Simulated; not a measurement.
input.yaml

```yaml
crystal:
  lattice:
    - [4.965, 0.0, 0.0]
    - [0.0, 4.965, 0.0]
    - [0.0, 0.0, 5.024]
  atoms:
    - { symbol: Sr, position: [0.0, 0.0, 0.0] }
    - { symbol: Pb, position: [0.5, 0.5, 0.0] }
    - { symbol: Pb, position: [0.0, 0.5, 0.5] }
    - { symbol: Pb, position: [0.5, 0.0, 0.5] }
basis:
  ecutwfc: 420
kpoints:
  mp_grid: { grid: [8, 8, 8] }
hamiltonian:
  xc: pbe
scf:
  occupations: { method: gaussian, width: 0.1 }
output:
  forces: true
  stress: true
  eigenvalues: true
  write_density: true
  write_potential: true
  elf: true
  volumetric_format: npy
relax:
  adjacent_minimum: "off"
  f_tol: 0.005
  max_steps: 80
  cell: { stress_tol: 0.05 }
```

Command:
```bash
dft run input.yaml --threads 1 --pin off --max-ram 2560MiB --backend cpu --events-out ev --progress --plain --runs-dir out
```

Method: DFT PBE, scalar-relativistic, plane waves, PAW.

Abridged output:

```
Pseudopotentials: kind: paw
Pseudopotential: Sr, paw, valence charge 10, recommended cutoff 420 eV (normal)
Pseudopotential: Pb, paw, valence charge 14, recommended cutoff 420 eV (normal)
Functional definition: PBE
Crystal: 4 atoms, lattice volume = 123.848 Å³
Basis set: ecut = 420 eV, 2421 PW (Γ), exchange–correlation on 72×72×72 points (8 copies of the dense FFT grid, shifted against one another)
Bands: 32, of which v1, the nominal top of the filled ones, is band 26 counted from 1 (25 counted from 0)
Symmetry: 16 space group operations
Space group: P4/mmm (ITA 123), of the structure as read, at distance tolerance 5.0e-5 Å
k-points: 75 of 512
Initial density: superposition of atomic densities (neutral atoms: chi_scale 0, normalization atom), corrected by the library's trained network
Initial wavefunctions: pseudopotential atomic-orbital guess
Functional: x = pbe(κ = 0.804, μ = 0.21951497), c = pbe(β = 0.06672455)
SCF iter   1: F=—  HF=-39264.867006 eV  |F-HF|=—  |Δ(HF+E_count)|=         —  Δρ=1.20e-3  dr2=6.00e-3  ethr=1.77e-3  ⟨swp⟩=10.1  Hψ=14164  notcnv=0
SCF iter   2: F=—  HF=-39264.867574 eV  |F-HF|=—  |Δ(HF+E_count)|=   5.68e-4  Δρ=7.05e-4  dr2=1.83e-3  ethr=1.15e-5  ⟨swp⟩=2.1  Hψ=4517  notcnv=0  defer=1
SCF iter   3: F=—  HF=-39264.867257 eV  |F-HF|=—  |Δ(HF+E_count)|=   3.17e-4  Δρ=2.63e-4  dr2=3.54e-4  ethr=3.51e-6  ⟨swp⟩=2.0  Hψ=2618  notcnv=0  defer=1
SCF iter   4: F=—  HF=-39264.867137 eV  |F-HF|=—  |Δ(HF+E_count)|=   1.19e-4  Δρ=9.69e-5  dr2=3.29e-5  ethr=6.80e-7  ⟨swp⟩=2.0  Hψ=2716  notcnv=0  defer=1
SCF iter   5: F=—  HF=-39264.867139 eV  |F-HF|=—  |Δ(HF+E_count)|=   1.94e-6  Δρ=2.48e-5  dr2=1.12e-6  ethr=6.33e-8  ⟨swp⟩=2.0  Hψ=3171  notcnv=0  defer=1
SCF iter   6: F=—  HF=-39264.867139 eV  |F-HF|=—  |Δ(HF+E_count)|=   8.43e-8  Δρ=6.95e-6  dr2=2.50e-7  ethr=2.15e-9  ⟨swp⟩=2.0  Hψ=2886  notcnv=0  defer=1
SCF iter   7: F=-39264.867139 eV  HF=-39264.867139 eV  |F-HF|=1.33e-8  |Δ(HF+E_count)|=   6.18e-8  Δρ=2.29e-6  dr2=2.17e-8  ethr=1.92e-10  ⟨swp⟩=15.1  Hψ=19642  notcnv=0
SCF 1 converged in 7 iterations: F = -39264.867139 eV  dr2 = 2.17e-8
relax step   1: F+E_penalty+E_count = -39264.86713940 eV  Δ(F+E_penalty+E_count) = +0.000e0 eV  max|allowed force component| = 1.248e-28 eV/Å  Δτ_max = 0.0000 Å  P = +1.559 GPa  Ω = 123.848 Å³  (7 SCF iters, dr2 threshold 1.00e-7 eV, accepted)
Crystal: 4 atoms, lattice volume = 129.102 Å³
Basis set: ecut = 420 eV, 2517 PW (Γ), exchange–correlation on 72×72×72 points (8 copies of the dense FFT grid, shifted against one another)
Initial density: handed on by an earlier stage of this run
Initial wavefunctions: those handed on with the density
SCF iter   1: F=—  HF=-39264.896884 eV  |F-HF|=—  |Δ(HF+E_count)|=         —  Δρ=1.55e-3  dr2=1.32e-2  ethr=2.41e-5  ⟨swp⟩=1.9  Hψ=14695  notcnv=0
SCF iter   2: F=—  HF=-39264.894462 eV  |F-HF|=—  |Δ(HF+E_count)|=   2.42e-3  Δρ=1.08e-3  dr2=6.68e-3  ethr=2.41e-5  ⟨swp⟩=1.3  Hψ=2426  notcnv=0
SCF iter   3: F=—  HF=-39264.892051 eV  |F-HF|=—  |Δ(HF+E_count)|=   2.41e-3  Δρ=2.28e-4  dr2=2.37e-4  ethr=1.29e-5  ⟨swp⟩=2.1  Hψ=2884  notcnv=0
SCF iter   4: F=—  HF=-39264.891995 eV  |F-HF|=—  |Δ(HF+E_count)|=   5.62e-5  Δρ=9.88e-5  dr2=1.49e-5  ethr=4.56e-7  ⟨swp⟩=2.2  Hψ=3448  notcnv=0
SCF iter   5: F=—  HF=-39264.891997 eV  |F-HF|=—  |Δ(HF+E_count)|=   2.32e-6  Δρ=1.54e-5  dr2=5.24e-7  ethr=2.87e-8  ⟨swp⟩=2.9  Hψ=4286  notcnv=0
SCF iter   6: F=-39264.891997 eV  HF=-39264.891997 eV  |F-HF|=3.97e-9  |Δ(HF+E_count)|=   1.74e-7  Δρ=4.06e-6  dr2=3.61e-8  ethr=7.69e-10  ⟨swp⟩=13.1  Hψ=19496  notcnv=0
SCF 2 converged in 6 iterations: F = -39264.891997 eV  dr2 = 3.61e-8
relax step   2: F+E_penalty+E_count = -39264.89199745 eV  Δ(F+E_penalty+E_count) = -2.486e-2 eV  max|allowed force component| = 4.473e-28 eV/Å  Δτ_max = 0.0000 Å  P = -0.023 GPa  Ω = 129.102 Å³  energy of the carried Pulay correction = -5.474e-4 eV  (6 SCF iters, dr2 threshold 4.00e-7 eV, accepted)
Crystal: 4 atoms, lattice volume = 129.039 Å³
SCF iter   1: F=—  HF=-39264.892136 eV  |F-HF|=—  |Δ(HF+E_count)|=         —  Δρ=6.35e-5  dr2=1.32e-5  ethr=6.85e-8  ⟨swp⟩=3.0  Hψ=14557  notcnv=0
SCF iter   2: F=—  HF=-39264.892125 eV  |F-HF|=—  |Δ(HF+E_count)|=   1.06e-5  Δρ=4.13e-5  dr2=6.23e-6  ethr=2.54e-8  ⟨swp⟩=1.1  Hψ=2404  notcnv=0
SCF iter   3: F=—  HF=-39264.892124 eV  |F-HF|=—  |Δ(HF+E_count)|=   1.74e-6  Δρ=7.55e-6  dr2=1.31e-7  ethr=1.20e-8  ⟨swp⟩=2.0  Hψ=2773  notcnv=0
SCF iter   4: F=-39264.892124 eV  HF=-39264.892124 eV  |F-HF|=3.70e-9  |Δ(HF+E_count)|=   1.04e-8  Δρ=3.33e-6  dr2=2.10e-8  ethr=5.78e-11  ⟨swp⟩=11.6  Hψ=18793  notcnv=0
SCF 3 converged in 4 iterations: F = -39264.892124 eV  dr2 = 2.10e-8
relax step   3: F+E_penalty+E_count = -39264.89212362 eV  Δ(F+E_penalty+E_count) = -1.262e-4 eV  max|allowed force component| = 1.670e-28 eV/Å  Δτ_max = 0.0000 Å  P = -0.006 GPa  Ω = 129.039 Å³  energy of the carried Pulay correction = -5.410e-4 eV  (4 SCF iters, dr2 threshold 3.01e-8 eV, accepted)
Initial wavefunctions: pseudopotential atomic-orbital guess (no wavefunctions were taken with the density)
SCF iter   1: F=—  HF=-39264.892683 eV  |F-HF|=—  |Δ(HF+E_count)|=         —  Δρ=5.60e-5  dr2=7.27e-7  ethr=3.99e-7  ⟨swp⟩=3.3  Hψ=20832  notcnv=0
SCF iter   2: F=—  HF=-39264.892677 eV  |F-HF|=—  |Δ(HF+E_count)|=   5.48e-6  Δρ=2.87e-5  dr2=1.73e-7  ethr=1.40e-9  ⟨swp⟩=2.6  Hψ=4421  notcnv=0
SCF iter   3: F=—  HF=-39264.892679 eV  |F-HF|=—  |Δ(HF+E_count)|=   1.51e-6  Δρ=4.02e-6  dr2=8.75e-9  ethr=3.33e-10  ⟨swp⟩=2.0  Hψ=3978  notcnv=0
SCF iter   4: F=—  HF=-39264.892679 eV  |F-HF|=—  |Δ(HF+E_count)|=   1.58e-8  Δρ=4.97e-7  dr2=8.67e-10  ethr=1.68e-11  ⟨swp⟩=2.0  Hψ=2950  notcnv=0
SCF iter   5: F=—  HF=-39264.892679 eV  |F-HF|=—  |Δ(HF+E_count)|=  2.18e-11  Δρ=2.32e-7  dr2=1.59e-10  ethr=1.67e-12  ⟨swp⟩=2.8  Hψ=4311  notcnv=0
SCF iter   6: F=-39264.892679 eV  HF=-39264.892679 eV  |F-HF|=1.46e-11  |Δ(HF+E_count)|=  2.18e-11  Δρ=4.95e-8  dr2=4.16e-12  ethr=1.00e-12  ⟨swp⟩=8.2  Hψ=12916  notcnv=0
SCF 4 converged in 6 iterations: F = -39264.892679 eV  dr2 = 4.16e-12
SCF converged after 6 iterations
Free energy (F): -39264.892679 eV
Harris-Foulkes:  -39264.892679 eV  (|F-HF|=1.46e-11)
Internal energy: -39264.885375 eV  (E = F + TS)
E sigma→0 (E₀):  -39264.889027 eV
Entropy (-TS):   -0.007304 eV (-1.826 meV/atom)
Fermi energy:    9.905968 eV
--- Per-component energies (eV) ---
  E_band       = -231.910160
  E_kinetic    = 1113.050888
  E_local      = -3862.720311  (includes V_loc(G=0)·N_el)
  E_nonlocal   = 1250.132696
  E_hartree    = 1438.194221
  E_xc         = -834.522934
  E_vxc        = -558.397093  (∫ρ·V_xc dr)
  E_paw        = -33914.545102  (= ΣΔE_a)
  E_vpaw       = -1050.364914  (= ΣTr[D̂ρ^β])
  E_aug_tail   = 0.000149  (compensation charges beyond the density's cutoff)
  E_ewald      = -4454.474983
  E_smearing   = -0.007304  (= −TS)
--- Forces (eV/Å), atoms counted from 1 ---
  atom   1  Sr     0.00000000     0.00000000     0.00000000
  atom   2  Pb     0.00000000     0.00000000     0.00000000
  atom   3  Pb     0.00000000     0.00000000     0.00000000
  atom   4  Pb     0.00000000     0.00000000     0.00000000
--- Stress (GPa, compression-positive) ---
        0.012455       0.000000       0.000000
        0.000000       0.012455       0.000000
        0.000000       0.000000      -0.042498
  P = ⅓ Tr σ = -0.0059 GPa (-0.059 kbar)
--- Band table (eV; the first three rows and the last of 75) ---
  k-point 0: bands = ["-25.8116", "-7.8627", "-7.8623", "-7.8623", "-7.1140", "-7.1132", "-7.1132", "-7.0983", "-6.9909", "-6.9907", "-6.9293", "-6.9285", "-6.9285", "-6.8846", "-6.8834", "-6.7876", "-6.7720", "-6.7720", "-6.7706", "-0.7622", "3.0393", "3.0517", "7.6571", "7.6695", "7.6695", "11.7580", "11.7599", "11.7599", "12.0294", "12.4849", "12.4995", "12.9747"]
  k-point 1: bands = ["-25.8115", "-7.8737", "-7.8683", "-7.8683", "-7.1120", "-7.0999", "-7.0999", "-7.0876", "-6.9881", "-6.9834", "-6.9313", "-6.9226", "-6.9226", "-6.8898", "-6.8832", "-6.7937", "-6.7851", "-6.7851", "-6.7706", "-0.6709", "2.7931", "3.0761", "7.7297", "7.7297", "7.8597", "10.8545", "11.3270", "11.3270", "12.2993", "12.5559", "12.9975", "13.5709"]
  k-point 2: bands = ["-25.8112", "-7.8994", "-7.8825", "-7.8825", "-7.1070", "-7.0627", "-7.0627", "-7.0592", "-6.9813", "-6.9635", "-6.9362", "-6.9088", "-6.9088", "-6.9054", "-6.8829", "-6.8221", "-6.8221", "-6.8109", "-6.7706", "-0.4055", "2.2045", "3.1378", "7.8891", "7.8891", "8.3545", "9.9288", "10.7331", "10.7331", "12.1412", "13.0389", "13.2748", "13.2818"]
  k-point 74: bands = ["-25.8100", "-7.8836", "-7.8836", "-7.8835", "-7.0388", "-7.0382", "-7.0382", "-7.0308", "-7.0111", "-7.0111", "-7.0101", "-6.9066", "-6.9066", "-6.9066", "-6.9013", "-6.9004", "-6.7907", "-6.7901", "-6.7901", "1.7456", "1.7473", "1.7473", "6.0177", "7.2159", "7.2217", "7.2217", "11.7352", "14.1138", "14.1223", "14.2422", "14.2422", "14.2508"]
--- Relaxed structure (3 steps of the walk, 3 accepted, 1 SCFs on fresh bases) ---
  F+E_penalty+E_count = -39264.89267891 eV   max|allowed force component| = 2.298e-28 eV/Å   (the final SCF, on the basis selected at the relaxed cell)
  cell:  # Å, volume = 129.0385 Å³
    - [5.05047128, 0.0, 0.0]
    - [0.0, 5.05047128, 0.0]
    - [0.0, 0.0, 5.05889438]
  atoms:
    - { symbol: Sr, position: [0.0, 0.0, 0.0] }
    - { symbol: Pb, position: [0.49999999, 0.49999999, 0.0] }
    - { symbol: Pb, position: [0.0, 0.49999999, 0.5] }
    - { symbol: Pb, position: [0.49999999, 0.0, 0.5] }
```

The relaxation met its thresholds.

The run took 66 s on 1 thread of Arm Neoverse V2, with other jobs on the host, peak memory 0.52 GiB.

Spin–orbit coupling is left out, which can shift energies with elements as heavy as these.